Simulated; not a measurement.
**MgCN2: short molecular dynamics**

The task, for MgCN2: run short molecular dynamics at set temperatures.

Computed with an electronic-structure code (DFT PBE, scalar-relativistic, plane waves, PAW, unless a step's input says otherwise).

**1. The structure to begin with**

The structure is trigonal, space group R-3m (No. 166). The conventional cell has a = 3.260 Å, b = 3.260 Å, c = 14.147 Å, α = 90.00°, β = 90.00°, γ = 120.00°. Mg (site symmetry -3m) has 6 N at 2.20 Å as nearest neighbours. C (site symmetry -3m) has 2 N at 1.23 Å as nearest neighbours. Around N (site symmetry 3m) lie 1 C at 1.23 Å.

Coordinates:

```cif
data_structure
_symmetry_space_group_name_H-M 'R-3m:H'
_symmetry_Int_Tables_number 166
_cell_length_a 3.2601
_cell_length_b 3.2601
_cell_length_c 14.1470
_cell_angle_alpha 90.000
_cell_angle_beta 90.000
_cell_angle_gamma 120.000
_cell_volume 130.21
loop_
_atom_site_label
_atom_site_type_symbol
_atom_site_symmetry_multiplicity
_atom_site_Wyckoff_symbol
_atom_site_fract_x
_atom_site_fract_y
_atom_site_fract_z
_atom_site_occupancy
Mg1 Mg 3 a 0.00000 0.00000 0.00000 1
C1 C 3 b 0.33333 0.66667 0.16667 1
N1 N 6 c 0.33333 0.66667 0.08007 1
```

Source of the structure: the Materials Project (structure only).

**2. Probe: one point at the start**

input.yaml

```yaml
crystal:
  lattice:
    - [1.6300445796, 0.9411066768, 4.71567618]
    - [-1.6300445796, 0.9411066768, 4.71567618]
    - [0.0, -1.8822133536, 4.71567618]
  atoms:
    - { symbol: Mg, position: [0.0, 0.0, 0.0] }
    - { symbol: C, position: [0.5, 0.5, 0.5] }
    - { symbol: "N", position: [0.41340268, 0.41340268, 0.41340268] }
    - { symbol: "N", position: [0.58659732, 0.58659732, 0.58659732] }
basis:
  ecutwfc: 420
kpoints:
  mp_grid: { grid: [6, 6, 6] }
hamiltonian:
  xc: pbe
scf:
  occupations: { method: gaussian, width: 0.1 }
output:
  forces: true
  stress: true
  eigenvalues: true
```

Started as:

```bash
> dft run input.yaml --threads 4 --pin off --max-ram 5120MiB --backend cpu --events-out ev --progress --plain --runs-dir out
```

Standard output, shortened:

```text
Warning: RAYON_NUM_THREADS=4 ignored (pool sized by the plan → 4); use --threads N
[...]
Pseudopotentials: kind: paw
Pseudopotential: Mg, paw, valence charge 10, recommended cutoff 420 eV (normal), Mg.paw
Pseudopotential: C, paw, valence charge 4, recommended cutoff 420 eV (normal), C.paw
Pseudopotential: N, paw, valence charge 5, recommended cutoff 420 eV (normal), N.paw
Functional definition: PBE
[...]
Crystal: 4 atoms, lattice volume = 43.404 Å³
Basis set: ecut = 420 eV, 861 PW (Γ), FFT grids on a1−a3, a2−a3, a3, exchange–correlation on 48×48×72 points (8 copies of the dense FFT grid, shifted against one another)
Bands: 16, of which v1, the nominal top of the filled ones, is band 12 counted from 1 (11 counted from 0)
Symmetry: 12 space group operations
Space group: R-3m (ITA 166), of the structure as read, at distance tolerance 3.5e-5 Å
k-points: 32 of 216
[...]
SCF iter   1: F=—  HF=-2945.144248 eV  |F-HF|=—  |Δ(HF+E_count)|=         —  Δρ=3.16e-3  dr2=5.19e-3  ethr=1.77e-3  ⟨swp⟩=5.0  Hψ=2620  notcnv=0
[...]
SCF iter   7: F=-2945.145654 eV  HF=-2945.145654 eV  |F-HF|=2.09e-10  |Δ(HF+E_count)|=   5.01e-8  Δρ=2.65e-6  dr2=1.41e-9  ethr=4.17e-10  ⟨swp⟩=4.1  Hψ=1657  notcnv=0
[...]
SCF converged after 7 iterations
Free energy (F): -2945.145654 eV
[...]
E sigma→0 (E₀):  -2945.145654 eV
Fermi energy:    7.542134 eV
[...]
--- Forces (eV/Å), atoms counted from 1 ---
  atom   1  Mg    -0.00000000     0.00000000    -0.00000000
  atom   2  C      0.00000000    -0.00000000     0.00000000
  atom   3  N      0.00000000     0.00000000    -0.36714132
  atom   4  N     -0.00000000    -0.00000000     0.36714132
[...]
--- Stress (GPa, compression-positive) ---
        2.713331       0.000000       0.000000
        0.000000       2.713331      -0.000000
        0.000000      -0.000000       5.889356
  P = ⅓ Tr σ = 3.7720 GPa (37.720 kbar)
--- Band table (eV; the first three rows and the last of 32) ---
  k-point 0: bands = ["-68.1977", "-34.9685", "-34.9371", "-34.9371", "-12.7547", "-10.4215", "-2.4913", "1.8661", "1.9589", "1.9589", "5.1514", "5.1514", "9.9715", "12.8945", "12.8945", "13.7243"]
[...]
```

It took 0.54 s on 4 threads of Arm Neoverse V2, shared host; peak memory 0.3 GiB.

The cell is taken as given, not relaxed at this level.

**3. Reference: the perfect supercell**

input.yaml

```yaml
crystal:
  lattice:
    - [0.0, 3.7644267072, 4.71567618]
    - [-3.2600891592, -1.8822133536, 4.71567618]
    - [3.2600891592, -1.8822133536, 4.71567618]
  atoms:
    - { symbol: Mg, position: [0.0, 0.0, 0.0] }
    - { symbol: Mg, position: [0.0, 0.5, 0.5] }
    - { symbol: Mg, position: [0.5, 0.5, 0.0] }
    - { symbol: Mg, position: [0.5, 0.0, 0.5] }
    - { symbol: C, position: [0.5, 0.5, 0.5] }
    - { symbol: C, position: [0.5, 0.0, 0.0] }
    - { symbol: C, position: [0.0, 0.0, 0.5] }
    - { symbol: C, position: [0.0, 0.5, 0.0] }
    - { symbol: "N", position: [0.41340268, 0.41340268, 0.41340268] }
    - { symbol: "N", position: [0.41340268, 0.91340268, 0.91340268] }
    - { symbol: "N", position: [0.91340268, 0.91340268, 0.41340268] }
    - { symbol: "N", position: [0.91340268, 0.41340268, 0.91340268] }
    - { symbol: "N", position: [0.58659732, 0.58659732, 0.58659732] }
    - { symbol: "N", position: [0.58659732, 0.08659732, 0.08659732] }
    - { symbol: "N", position: [0.08659732, 0.08659732, 0.58659732] }
    - { symbol: "N", position: [0.08659732, 0.58659732, 0.08659732] }
  symmetry: { detect: false }
basis:
  ecutwfc: 420
kpoints:
  mp_grid: { grid: [2, 2, 2], shift: [0.5, 0.5, 0.5] }
hamiltonian:
  xc: pbe
scf:
  occupations: { method: gaussian, width: 0.1 }
output:
  forces: true
  stress: true
  eigenvalues: true
```

Started as:

```bash
> dft run input.yaml --threads 4 --pin off --max-ram 5120MiB --backend cpu --events-out ev --progress --plain --runs-dir out
```

Standard output, shortened:

```text
Warning: RAYON_NUM_THREADS=4 ignored (pool sized by the plan → 4); use --threads N
[...]
[... 5 set-up lines as earlier in the session ...]
[...]
Crystal: 16 atoms, lattice volume = 173.618 Å³
Basis set: ecut = 420 eV, 3351 PW (Γ), exchange–correlation on 90×90×90 points (8 copies of the dense FFT grid, shifted against one another)
Bands: 64, of which v1, the nominal top of the filled ones, is band 48 counted from 1 (47 counted from 0)
Symmetry: 1 space group operations
k-points: 4 of 8 (time reversal used)
[...]
SCF iter   1: F=—  HF=-11780.561381 eV  |F-HF|=—  |Δ(HF+E_count)|=         —  Δρ=3.15e-3  dr2=1.99e-2  ethr=1.77e-3  ⟨swp⟩=7.0  Hψ=1098  notcnv=0  defer=3
[...]
SCF iter   7: F=-11780.566704 eV  HF=-11780.566704 eV  |F-HF|=8.07e-9  |Δ(HF+E_count)|=   2.88e-8  Δρ=3.53e-6  dr2=2.25e-8  ethr=1.04e-10  ⟨swp⟩=3.0  Hψ=879  notcnv=0
[...]
SCF converged after 7 iterations
Free energy (F): -11780.566704 eV
[...]
E sigma→0 (E₀):  -11780.566704 eV
Fermi energy:    7.726013 eV
[...]
--- Forces (eV/Å), atoms counted from 1 ---
  atom   1  Mg     0.00000644     0.00002760    -0.00000847
  atom   2  Mg    -0.00000645     0.00008774     0.00001855
  atom   3  Mg     0.00005199    -0.00006135     0.00002926
  atom   4  Mg    -0.00005201    -0.00005393     0.00003261
  atom   5  C     -0.00000012    -0.00000055    -0.00003364
  atom   6  C      0.00000016    -0.00000163    -0.00000242
  atom   7  C     -0.00000088     0.00000106     0.00001009
  atom   8  C      0.00000093     0.00000093     0.00001339
[...]
--- Stress (GPa, compression-positive) ---
        2.768282       0.000000       0.000000
        0.000000       2.768286       0.000002
        0.000000       0.000002       5.832167
  P = ⅓ Tr σ = 3.7896 GPa (37.896 kbar)
--- Band table (eV) ---
[...]
```

Wall time 1.4 s (4 threads of Arm Neoverse V2, shared host); peak memory 0.47 GiB.

**4. Dynamics at 1800 K**

86 steps of 4 fs with no thermostat (constant energy), velocities drawn for 1800 K, at 1.06 times the reference volume.

Changes to input.yaml since step 3:

```diff
@@ -2,5 +2,5 @@
   lattice:
-    - [0.0, 3.7644267072, 4.71567618]
-    - [-3.2600891592, -1.8822133536, 4.71567618]
-    - [3.2600891592, -1.8822133536, 4.71567618]
+    - [0.0, 3.8382577398, 4.8081638995]
+    - [-3.3240287089, -1.9191288699, 4.8081638995]
+    - [3.3240287089, -1.9191288699, 4.8081638995]
   atoms:
@@ -22,3 +22,2 @@
     - { symbol: "N", position: [0.08659732, 0.58659732, 0.08659732] }
-  symmetry: { detect: false }
 basis:
@@ -30,3 +29,5 @@
 scf:
-  occupations: { method: gaussian, width: 0.1 }
+  occupations: { method: fermi_dirac, width: 0.1551 }
+  lower_state_search: "off"
+  convergence: { dr2_threshold: 1.0e-07 }
 output:
@@ -34,2 +35,8 @@
   stress: true
-  eigenvalues: true
+md:
+  timestep: 4.0
+  n_steps: 86
+  ensemble: nve
+  temperature: 1800.0
+  initial_velocities: maxwell_boltzmann
+  seed: 17822
```

Started as:

```bash
> dft run input.yaml --threads 4 --pin off --max-ram 5120MiB --backend cpu --events-out ev --progress --plain --runs-dir out
```

Standard output, shortened:

```text
Warning: md: disabling space-group detection — thermal motion breaks the input geometry's symmetry, so no spatial operation reduces the k-mesh or symmetrises the density; time reversal is kept, so that k and −k are solved as one point where they differ and the mesh holds both, and exact [...]
Warning: output.stress: scf.convergence.dr2_threshold = 1e-7 eV (the SCF's general default) is looser than the 1.6e-9 eV advised for a printed stress (1e-10 eV for each atom of the cell: 16). What an SCF threshold leaves in a stress goes as its square root, and in the free energy as the [...]
Warning: RAYON_NUM_THREADS=4 ignored (pool sized by the plan → 4); use --threads N
band count auto-derived: 65 (N_el = 96.0; filled up to band 48; 64 by the electrons, moments and atoms)
[...]
[... 5 set-up lines as earlier in the session ...]
[...]
Crystal: 16 atoms, lattice volume = 184.035 Å³
[...]
Bands: 65, of which v1, the nominal top of the filled ones, is band 48 counted from 1 (47 counted from 0)
[... 1 set-up line as earlier in the session ...]
k-points: 4 of 8 (time reversal used)
[...]
SCF iter   1: F=—  HF=-11780.487790 eV  |F-HF|=—  |Δ(HF+E_count)|=         —  Δρ=3.18e-3  dr2=2.23e-2  ethr=1.77e-3  ⟨swp⟩=6.8  Hψ=1065  notcnv=0
[...]
md step     0: t =     0.00 fs  T =  1800.0 K  F+E_penalty+E_count = -11780.49142649 eV  E_kin = 3.490020 eV  conserved = -11777.00140652 eV  P_inst = -3.4237 GPa  (7 SCF iters)
[...]
md step     5: t =    20.00 fs  T =   580.1 K  F+E_penalty+E_count = -11777.86665323 eV  E_kin = 1.124728 eV  conserved = -11776.74192532 eV  P_inst = 1.8637 GPa  (9 SCF iters)
[...]
md step    10: t =    40.00 fs  T =   624.3 K  F+E_penalty+E_count = -11777.99107949 eV  E_kin = 1.210416 eV  conserved = -11776.78066303 eV  P_inst = 0.8862 GPa  (9 SCF iters)
[...]
md step    15: t =    60.00 fs  T =   826.5 K  F+E_penalty+E_count = -11778.39953073 eV  E_kin = 1.602486 eV  conserved = -11776.79704462 eV  P_inst = -2.6803 GPa  (9 SCF iters)
[...]
md step    20: t =    80.00 fs  T =   900.0 K  F+E_penalty+E_count = -11778.57727882 eV  E_kin = 1.745028 eV  conserved = -11776.83225091 eV  P_inst = -4.1837 GPa  (9 SCF iters)
md step    21: t =    84.00 fs  T =   759.5 K  F+E_penalty+E_count = -11778.25448248 eV  E_kin = 1.472588 eV  conserved = -11776.78189486 eV  P_inst = -3.9152 GPa  (9 SCF iters)
```

**5. The output, continued: dynamics (nve) at 1800 K, volume x 1.06**

The log, continued, shortened:

```text
md step    22: t =    88.00 fs  T =   826.6 K  F+E_penalty+E_count = -11778.51127026 eV  E_kin = 1.602781 eV  conserved = -11776.90848941 eV  P_inst = -0.0627 GPa  (9 SCF iters)
[...]
md step    38: t =   152.00 fs  T =   915.2 K  F+E_penalty+E_count = -11778.33778551 eV  E_kin = 1.774548 eV  conserved = -11776.56323764 eV  P_inst = -7.8402 GPa  (9 SCF iters)
[...]
md step    54: t =   216.00 fs  T =   898.4 K  F+E_penalty+E_count = -11778.38876743 eV  E_kin = 1.741932 eV  conserved = -11776.64683525 eV  P_inst = 6.7558 GPa  (9 SCF iters)
[...]
md step    70: t =   280.00 fs  T =   877.6 K  F+E_penalty+E_count = -11778.39824674 eV  E_kin = 1.701672 eV  conserved = -11776.69657452 eV  P_inst = 4.6494 GPa  (9 SCF iters)
[...]
E sigma→0 (E₀):  -11778.179740 eV
Entropy (-TS):   -0.000158 eV (-0.010 meV/atom)
Fermi energy:    6.683204 eV
[...]
--- Forces (eV/Å), atoms counted from 1 ---
  atom   1  Mg    -1.16020820     0.88020576     1.74417989
  atom   2  Mg    -0.08085509     0.41593816    -0.07773350
  atom   3  Mg    -0.74677657    -0.42657379     0.25760110
  atom   4  Mg     0.61660035     0.06185467     0.15602965
  atom   5  C     -0.93651294     3.01823196    -2.99832513
  atom   6  C      0.22264506    -0.72916271    -1.76496681
  atom   7  C     -0.18905470    -1.86858837     1.32666012
  atom   8  C      0.82301283    -2.03810805    -2.10858687
[...]
--- Stress (GPa, compression-positive) ---
        1.902739       1.776039       0.097057
        1.776038       0.819133       0.237163
        0.097058       0.237165     -19.297444
  P = ⅓ Tr σ = -5.5252 GPa (-55.252 kbar)
--- MD trajectory: 86 steps, t = 0.0 → 344.0 fs ---
  final state: T = 789.1 K   F+E_penalty+E_count = -11778.17981894 eV   E_kin = 1.529958 eV
  conserved energy: peak-to-peak 5.190e-1 eV (3.244e-2 eV/atom) over 344.0 fs
```

It took 2.2 min on 4 threads of Arm Neoverse V2, shared host; peak memory 0.5 GiB.

**6. Along the run**

One row in 4; energies are changes from the first frame, and the pressure holds the kinetic part:

```csv
time (fs),T (K),potential (meV/atom),conserved (meV/atom),pressure (GPa)
0.0,1800,0.0,0.00,-3.4
16.0,624,154.9,12.45,0.4
32.0,552,170.6,19.34,4.3
48.0,1261,72.9,7.62,1.6
64.0,733,141.5,12.26,0.1
80.0,900,119.6,10.57,-4.2
96.0,1115,104.2,21.16,6.6
112.0,966,120.2,19.09,1.6
128.0,785,139.1,16.12,-7.8
144.0,758,148.2,22.01,8.8
160.0,1242,89.1,21.50,-3.1
176.0,811,141.6,21.71,-5.7
192.0,828,149.1,31.34,8.5
208.0,1137,96.0,15.60,-1.9
224.0,647,159.4,19.64,-3.7
240.0,956,116.5,14.22,3.0
256.0,1152,91.5,13.02,0.1
272.0,693,149.6,15.47,-2.2
288.0,1022,109.6,15.31,0.5
304.0,1081,106.9,19.78,4.8
320.0,875,129.2,17.04,-4.8
336.0,843,136.4,20.37,-1.1
```

Frames as positions (Å) and forces (eV/Å):

```xyz
16
Lattice="0.000 3.838 4.808 -3.324 -1.919 4.808 3.324 -1.919 4.808" Properties=species:S:1:pos:R:3:forces:R:3 pbc="T T T" time_fs=228.0 T_K=670
Mg    0.051    0.008   -0.012   -0.075    0.778    0.574
Mg    0.115   -1.953    4.687   -0.393   -0.494    0.404
Mg   -1.605    1.000    4.774   -0.374   -0.260    0.596
Mg    1.605    1.008    4.706    0.623   -0.154    0.090
C     0.096    0.022    6.971   -0.345   -1.888   -1.512
C     0.010    1.789    2.458    0.138    3.152   -3.895
C     1.509   -0.933    2.550    1.673    0.100    1.336
C    -1.812   -1.149    2.638    0.934    2.461   -1.055
N     0.219   -0.195    5.663   -1.036    2.844    6.898
N     0.128   -1.899   10.803   -0.784   -1.190    3.569
N    -1.906    1.145   10.962   -0.026   -1.179   -0.352
N     1.457    0.862   11.022   -0.162   -1.235   -0.116
N    -0.066    0.016    8.237    0.524    0.513   -2.452
N    -0.121    2.068    3.667    0.551   -1.662   -0.040
N     1.769   -0.998    3.798   -0.665    0.019   -2.692
N    -1.598   -0.875    3.847   -0.582   -1.806   -1.352
16
Lattice="0.000 3.838 4.808 -3.324 -1.919 4.808 3.324 -1.919 4.808" Properties=species:S:1:pos:R:3:forces:R:3 pbc="T T T" time_fs=344.0 T_K=789
Mg    0.190   -0.123   -0.358   -1.160    0.880    1.744
Mg    0.033   -1.933    4.795   -0.081    0.416   -0.078
Mg   -1.606    1.041    4.825   -0.747   -0.427    0.258
Mg    1.559    0.897    4.969    0.617    0.062    0.156
C    -0.007   -0.216    7.169   -0.937    3.018   -2.998
C     0.045    1.897    2.437    0.223   -0.729   -1.765
C     1.630   -0.730    2.445   -0.189   -1.869    1.327
C    -1.773   -0.785    2.497    0.823   -2.038   -2.109
N    -0.163   -0.010    5.898    1.209   -1.772    3.321
N     0.045   -1.948   10.741   -0.243    0.595    6.280
N    -1.915    0.917   10.876    0.820    0.705   -0.070
N     1.501    1.061   10.872   -0.256    0.564    0.749
N     0.045   -0.043    8.375    0.544   -0.446    0.887
N     0.081    1.808    3.759   -0.697    0.679   -5.171
N     1.812   -0.717    3.700   -0.407   -0.738   -2.196
N    -1.621   -1.007    3.705    0.480    1.099   -0.335
```

Pair distribution functions g(r) over the second half, up to half the cell's height:

```
r (Å)   C-N  Mg-N  N-N
 1.05   0.0   0.0  0.0
 1.15   3.8   0.0  0.0
 1.25  18.5   0.0  0.0
 1.35   1.5   0.0  0.0
 1.45   0.0   0.0  0.0
 1.55   0.0   0.0  0.0
 1.65   0.0   0.0  0.0
 1.75   0.0   0.0  0.0
 1.85   0.0   0.0  0.0
 1.95   0.0   0.7  0.0
 2.05   0.0   3.1  0.0
 2.15   0.0   5.8  0.0
 2.25   0.0   5.6  0.0
 2.35   0.0   3.2  0.4
 2.45   0.0   1.8  2.0
 2.55   0.0   0.9  0.5
```

**7. Outcome**

| quantity | value |
| --- | --- |
| mean temperature, second half (1800 K run) | 925 K, spread 175 K |
| mean pressure, second half (1800 K run) | -0.2 GPa |
| mean potential energy above the perfect cell (1800 K run) | 128 meV/atom |
| mean square move, first to last frame (1800 K run) | C 0.04, Mg 0.06, N 0.04 Å² |
| largest change of the conserved energy (1800 K run) | 32.44 meV/atom |

What this shows: Over the second half of the 1800 K run the temperature averages 925 K, with a standard deviation of 175 K; without a thermostat part of the starting kinetic energy has gone into potential energy. Among the stored frames no atom gets farther than 0.4 Å from its first place (drift of the whole removed), against a shortest distance of 1.25 Å, so within this short run the atoms stay near their sites. The time step is on the long side for these atoms. The trajectories are far too short for converged averages.
